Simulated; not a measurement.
Calculation for LaC2: DFT, PBEsol, all-electron PAW with datasets made for the crystal, scalar-relativistic. This run: the undistorted cell.

The cell is Materials Project entry mp-2367, used as a structure alone.

Command: `dft run input.yaml --threads 1 --pin off --max-ram 3072MiB --backend cpu --events-out ev --progress --plain --runs-dir out` It took 58 s on 1 thread of Arm Neoverse V1, with other jobs on the host, peak memory 1.3 GiB.

```yaml
crystal:
  lattice:
    - [-1.9751994765, 1.9751994765, 3.2849597907]
    - [1.9751994765, -1.9751994765, 3.2849597907]
    - [1.9751994765, 1.9751994765, -3.2849597907]
  atoms:
    - { symbol: La, position: [0.0, 0.0, 0.0] }
    - { symbol: C, position: [0.40186144, 0.40186144, 0.0] }
    - { symbol: C, position: [0.59813856, 0.59813856, 0.0] }
kpoints:
  mp_grid: { grid: [10, 10, 10] }
scf:
  occupations: { method: fermi_dirac, width: 0.05 }
hamiltonian:
  xc: pbesol
  pseudopotentials: { kind: all_electron, datasets: crystal }
output:
  forces: true
  stress: true
  eigenvalues: true
  efg: { contact_densities: true }
```

Output:

```
hamiltonian.pseudopotentials.datasets: crystal makes datasets for this crystal and solves the spheres of its atoms anew in each pass: cutoff 840.0 eV, the density's 3360.0 eV; for an error of 0.50 meV an atom under PBE, 1.5 meV for the cell; an energy difference from a run of another recipe may be off by several times the error for the cell, under r2SCAN by more, where some 0.1 meV an atom stays at smaller errors; C in spheres of 0.640 Å, 4 of its electrons in bands; La in spheres of 1.376 Å, 11 of its electrons in bands
La: output.efg is read without spin–orbit coupling, which moves field gradients at and beside such atoms by some per cent and up to a factor of two; PAW files take it under magnetization.noncollinear and magnetization.spin_orbit
Engine: dft
Pseudopotentials: kind: all_electron
Pseudopotential: La, paw, valence charge 11, recommended cutoff 840 eV (normal), crystal/all_electron/pbesol/scalar/gaussian/La, Koelling and Harmon's equation, gaussian nucleus
Pseudopotential: C, paw, valence charge 4, recommended cutoff 840 eV (normal), crystal/all_electron/pbesol/scalar/gaussian/C, Koelling and Harmon's equation, gaussian nucleus
Functional definition: PBEsol
  exchange = pbesol_x
  correlation = pbesol_c
Crystal: 3 atoms, lattice volume = 51.264 Å³
Basis set: ecut = 840 eV, 2855 PW (Γ), exchange–correlation on 90×90×90 points (8 copies of the dense FFT grid, shifted against one another)
Bands: 14, of which v1, the nominal top of the filled ones, is band 10 counted from 1 (9 counted from 0)
Symmetry: 16 space group operations
Space group: I4/mmm (ITA 139), of the structure as read, at distance tolerance 3.7e-5 Å
k-points: 102 of 1000
Non-local potential: La, projectors of the file, l = 0: 2, l = 1: 2, l = 2: 1, l = 3: 2
Non-local potential: C, projectors of the file, l = 0: 1, l = 1: 1
PAW form: soft (Blöchl's): semilocal exchange-correlation on the pseudo side does not see the compensation charge
PAW one-centre angular grid: La, 590 points (default); XC on its mesh's 1849 points in the sphere
PAW one-centre angular grid: C, 110 points (default); XC on its mesh's 1821 points in the sphere
Initial density: superposition of atomic densities (neutral atoms: chi_scale 0, normalization atom)
Initial wavefunctions: pseudopotential atomic-orbital guess
Functional: x = pbesol(κ = 0.804, μ = 0.12345679012345678), c = pbesol(β = 0.046)
iter 1 solved again at ethr=4.03e-2 eV; its pass at ethr=1.00e-1 eV (dr2=7.65e0 eV) is discarded
SCF iter   1: F=—  HF=-233087.454327 eV  |F-HF|=—  |Δ(HF+E_count)|=         —  Δρ=1.02e-1  dr2=7.86e0  ethr=4.03e-2  ⟨swp⟩=2.4  Hψ=9081  notcnv=0
preconditioner: auto → Kerker (q_TF=auto, 2.312 Å⁻¹)  [metal: Δε(μ)=0.056 eV  Ē_g=12.516 eV  σ=0.050 eV  W_gap=0.27  n_scr=14 (ndim 8)  ℏωp=21.4 eV  f_vac=0.000  D(μ)=1.00/eV (n_scr^D=8)]
SCF iter   2: F=—  HF=-233085.343206 eV  |F-HF|=—  |Δ(HF+E_count)|=    2.11e0  Δρ=4.95e-2  dr2=1.86e0  ethr=4.03e-2  ⟨swp⟩=3.6  Hψ=3154  notcnv=0  defer=20
iter 3 solved again at ethr=9.01e-4 eV; its pass at ethr=9.80e-3 eV (dr2=1.71e-1 eV) is discarded
SCF iter   3: F=—  HF=-233085.048064 eV  |F-HF|=—  |Δ(HF+E_count)|=   2.95e-1  Δρ=1.98e-2  dr2=1.72e-1  ethr=9.01e-4  ⟨swp⟩=4.5  Hψ=8854  notcnv=1  defer=50
SCF iter   4: F=—  HF=-233085.031165 eV  |F-HF|=—  |Δ(HF+E_count)|=   1.69e-2  Δρ=9.11e-3  dr2=8.20e-2  ethr=9.01e-4  ⟨swp⟩=5.7  Hψ=4943  notcnv=1  defer=23
SCF iter   5: F=—  HF=-233085.017564 eV  |F-HF|=—  |Δ(HF+E_count)|=   1.36e-2  Δρ=6.33e-3  dr2=3.89e-2  ethr=4.32e-4  ⟨swp⟩=2.3  Hψ=2891  notcnv=0  defer=10
SCF iter   6: F=—  HF=-233085.010581 eV  |F-HF|=—  |Δ(HF+E_count)|=   6.98e-3  Δρ=9.78e-4  dr2=9.17e-4  ethr=2.05e-4  ⟨swp⟩=4.8  Hψ=4040  notcnv=0  defer=29
SCF iter   7: F=—  HF=-233085.010864 eV  |F-HF|=—  |Δ(HF+E_count)|=   2.83e-4  Δρ=1.67e-4  dr2=1.73e-5  ethr=4.83e-6  ⟨swp⟩=4.8  Hψ=5037  notcnv=0  defer=38
SCF iter   8: F=—  HF=-233085.010874 eV  |F-HF|=—  |Δ(HF+E_count)|=   9.83e-6  Δρ=6.51e-5  dr2=3.10e-6  ethr=9.11e-8  ⟨swp⟩=4.8  Hψ=3921  notcnv=0  defer=18
SCF iter   9: F=—  HF=-233085.010874 eV  |F-HF|=—  |Δ(HF+E_count)|=   1.25e-7  Δρ=3.23e-5  dr2=9.48e-7  ethr=1.63e-8  ⟨swp⟩=3.4  Hψ=2673  notcnv=0  defer=17
SCF iter  10: F=-233085.010874 eV  HF=-233085.010874 eV  |F-HF|=3.33e-8  |Δ(HF+E_count)|=   1.24e-7  Δρ=7.07e-6  dr2=4.40e-8  ethr=4.99e-9  ⟨swp⟩=4.1  Hψ=3183  notcnv=0  defer=12
SCF 1 converged in 10 iterations: F = -233085.010874 eV  dr2 = 4.40e-8
  Residual-converged pass: ⟨swp⟩=6.3  Hψ=5675  notcnv=0  max |occ|·‖R‖ = 6.4e-6 eV (tolerance 6.5e-6 eV)  dr2=2.81e-8  dr2_onsite=6.07e-9  max |Δocc| = 5.0e-8
  greatest PAW one-centre occupation: 0.967 electrons in one spin orbital (limit 2), on the La atom at site 0 (counted from 0), in its partial waves of l = 0
SCF converged after 10 iterations
Free energy (F): -233085.010874 eV
Harris-Foulkes:  -233085.010874 eV  (|F-HF|=3.33e-8)
Internal energy: -233085.000818 eV  (E = F + TS)
E sigma→0 (E₀):  -233085.005846 eV
Entropy (-TS):   -0.010056 eV (-3.352 meV/atom)
Past the cutoff: the bands carry plane waves up to 1.75 times it, of which those up to 1.5 times it add -0.000038 eV an atom, each by itself; the spheres take 0.000054 eV an atom off the energy for waves past 1.75 times it
By the cutoff:   a pressure is off by up to 0.005 GPa (1.2 times the spheres' own share and the shells' term, over an atom's volume, and 0.004 GPa: a bound that held against runs at twice the plane waves)
Past the cutoffs: a stress includes 0.0002 GPa for waves and charges beyond them, in addition to the slope of what the spheres take
In the spheres:  the bands' charges fall short by 9.3e-7 e at most (sound up to 1e-3)
Fermi energy:    12.462523 eV
--- Per-component energies (eV) ---
  E_band       = 11.486885
  E_kinetic    = 400.916829
  E_local      = -432.334225  (includes V_loc(G=0)·N_el)
  E_nonlocal   = 39.002967
  E_hartree    = 161.622389
  E_xc         = -227.447446
  E_vxc        = -288.367401  (∫ρ·V_xc dr)
  E_paw        = -233363.558233  (= ΣΔE_a)
  E_vpaw       = -1427.983823  (= ΣTr[D̂ρ^β])
  E_ewald      = -1060.210720
  E_smearing   = -0.010056  (= −TS)
  E_closure    = 1397.007621  (closes the sum)
  Σ components = -233085.010874   (vs F -233085.010874, Δ=0.00e0)
  The terms above E_closure are by the made datasets' own strengths, without shells solved beside the bands.
--- Forces (eV/Å), atoms counted from 1 ---
  atom   1  La     0.00000000     0.00000000    -0.00000000
  atom   2  C      0.00000000     0.00000000    -0.34002499
  atom   3  C      0.00000000    -0.00000000     0.34002499
  max |Σ_I F_I| component: 1.67e-16 eV/Å
--- Stress (GPa, compression-positive) ---
       -3.374386       0.000000       0.000000
        0.000000      -3.374386       0.000000
        0.000000       0.000000      -1.552771
  P = ⅓ Tr σ = -2.7672 GPa (-27.672 kbar)
--- PAW observables at the nuclei: V_zz in 10²¹ V/m², potentials from the cell's mean, atoms counted from 1 ---
  atom   1  La V_zz =   -17.955564   η = 0.0000   by run symmetry: allowed
            electrostatic potential = -9872.955948 V   contact ρ = 2243564.743304 e/Å³
  atom   2  C  V_zz =    -6.175182   η = 0.0000   by run symmetry: allowed
            electrostatic potential = -418.101827 V   contact ρ = 863.488270 e/Å³
  atom   3  C  V_zz =    -6.175182   η = 0.0000   by run symmetry: allowed
            electrostatic potential = -418.101827 V   contact ρ = 863.488270 e/Å³
--- Band table (eV; the first three rows and the last of 102) ---
  k-point 0: bands = ["-19.9895", "-3.5088", "-3.5088", "-3.3784", "-2.2427", "7.5849", "7.6861", "9.2669", "9.2669", "12.3772", "12.3772", "13.0183", "14.3434"]
  k-point 1: bands = ["-19.9783", "-3.8139", "-3.5534", "-3.3987", "-1.8856", "7.5054", "7.7009", "8.8016", "9.2215", "12.0390", "12.7794", "13.3756", "14.5099"]
  k-point 2: bands = ["-19.9492", "-4.2027", "-3.6682", "-3.4527", "-1.4752", "7.3828", "7.6044", "8.4403", "9.1779", "11.3842", "13.6930", "14.1055", "14.7441"]
  k-point 101: bands = ["-19.9288", "-4.0931", "-3.6680", "-3.6680", "-2.1556", "7.0854", "9.0822", "9.0822", "9.7826", "11.7471", "14.7317", "14.7595", "14.7912"]
```

Next run (one bond, the shortest of the undistorted cell, set to 0.903 Å), as changes to the input before:

```diff
-    - { symbol: C, position: [0.40186144, 0.40186144, 0.0] }
-    - { symbol: C, position: [0.59813856, 0.59813856, 0.0] }
+    - { symbol: C, position: [0.431303008, 0.431303008, 0.0] }
+    - { symbol: C, position: [0.568696992, 0.568696992, 0.0] }
 kpoints:
```

Command: `dft run input.yaml --threads 1 --pin off --max-ram 3072MiB --backend cpu --events-out ev --progress --plain --runs-dir out` It took 110 s on 1 thread of Arm Neoverse V1, with other jobs on the host, peak memory 2 GiB.

Results part of the output:

```
SCF 1 converged in 11 iterations: F = -233073.716062 eV  dr2 = 5.52e-8
  Residual-converged pass: ⟨swp⟩=6.2  Hψ=5416  notcnv=0  max |occ|·‖R‖ = 6.4e-6 eV (tolerance 6.5e-6 eV)  dr2=1.79e-8  dr2_onsite=3.70e-9  max |Δocc| = 8.3e-9
  greatest PAW one-centre occupation: 0.966 electrons in one spin orbital (limit 2), on the La atom at site 0 (counted from 0), in its partial waves of l = 0
SCF converged after 11 iterations
Free energy (F): -233073.716062 eV
Harris-Foulkes:  -233073.716062 eV  (|F-HF|=4.68e-8)
Internal energy: -233073.704846 eV  (E = F + TS)
E sigma→0 (E₀):  -233073.710454 eV
Entropy (-TS):   -0.011216 eV (-3.739 meV/atom)
Past the cutoff: the bands carry plane waves up to 1.75 times it, of which those up to 1.5 times it add -0.000165 eV an atom, each by itself; the spheres take 0.000182 eV an atom off the energy for waves past 1.75 times it
By the cutoff:   a pressure is off by up to 0.007 GPa (1.2 times the spheres' own share and the shells' term, over an atom's volume, and 0.004 GPa: a bound that held against runs at twice the plane waves)
Past the cutoffs: a stress includes 0.0046 GPa for waves and charges beyond them, in addition to the slope of what the spheres take
In the spheres:  the bands' charges fall short by 4.9e-6 e at most (sound up to 1e-3), those of shells solved beside the bands by 9.6e-14 e (sound up to 5e-4)
Fermi energy:    12.780172 eV
--- Per-component energies (eV) ---
  E_band       = 0.453806
  E_kinetic    = 466.451561
  E_local      = -1920.344800  (includes V_loc(G=0)·N_el)
  E_nonlocal   = 53.405446
  E_hartree    = 673.773814
  E_xc         = -245.636600
  E_vxc        = -318.929665  (∫ρ·V_xc dr)
  E_paw        = -234979.145420  (= ΣΔE_a)
  E_vpaw       = -3730.389638  (= ΣTr[D̂ρ^β])
  E_ewald      = -1224.930114
  E_smearing   = -0.011216  (= −TS)
  E_closure    = 4102.721266  (closes the sum)
  Σ components = -233073.716062   (vs F -233073.716062, Δ=0.00e0)
  The terms above E_closure are by the made datasets' own strengths, without shells solved beside the bands.
--- Forces (eV/Å), atoms counted from 1 ---
  atom   1  La     0.00000000    -0.00000000    -0.00000000
  atom   2  C      0.00000000    -0.00000000   -86.19275347
  atom   3  C      0.00000000    -0.00000000    86.19275347
  max |Σ_I F_I| component: 2.78e-17 eV/Å
--- Stress (GPa, compression-positive) ---
       -5.110429       0.000000       0.000000
        0.000000      -5.110429       0.000000
        0.000000       0.000000     232.235870
  P = ⅓ Tr σ = 74.0050 GPa (740.050 kbar)
  It holds what live shells' own plane waves past their cutoff add
--- PAW observables at the nuclei: V_zz in 10²¹ V/m², potentials from the cell's mean, atoms counted from 1 ---
  atom   1  La V_zz =   -11.048266   η = -0.0000   by run symmetry: allowed
            electrostatic potential = -9872.488214 V   contact ρ = 2243556.477869 e/Å³
  atom   2  C  V_zz =    -5.784279   η = 0.0000   by run symmetry: allowed
            electrostatic potential = -421.151066 V   contact ρ = 866.474473 e/Å³
  atom   3  C  V_zz =    -5.784279   η = 0.0000   by run symmetry: allowed
            electrostatic potential = -421.151066 V   contact ρ = 866.474473 e/Å³
--- Band table (eV; the first three rows and the last of 102) ---
  k-point 0: bands = ["-20.3779", "-3.9030", "-3.9030", "-3.6942", "-3.5228", "6.9479", "6.9479", "7.6178", "8.8658", "12.6928", "13.3729", "13.3729"]
  k-point 1: bands = ["-20.3671", "-4.3798", "-3.9486", "-3.7094", "-3.0045", "6.4669", "6.9346", "7.8741", "8.7644", "12.8974", "13.0149", "13.7116"]
  k-point 2: bands = ["-20.3389", "-4.7918", "-4.0661", "-3.7498", "-2.5933", "5.9360", "6.9322", "8.2190", "8.6087", "12.1605", "13.7119", "14.1570"]
  k-point 101: bands = ["-20.3234", "-4.2820", "-4.0465", "-4.0465", "-3.4924", "6.9270", "6.9270", "8.1500", "9.3286", "11.4826", "14.3705", "14.3955"]
```

Spin–orbit coupling is left out, which matters for the heavy atoms.
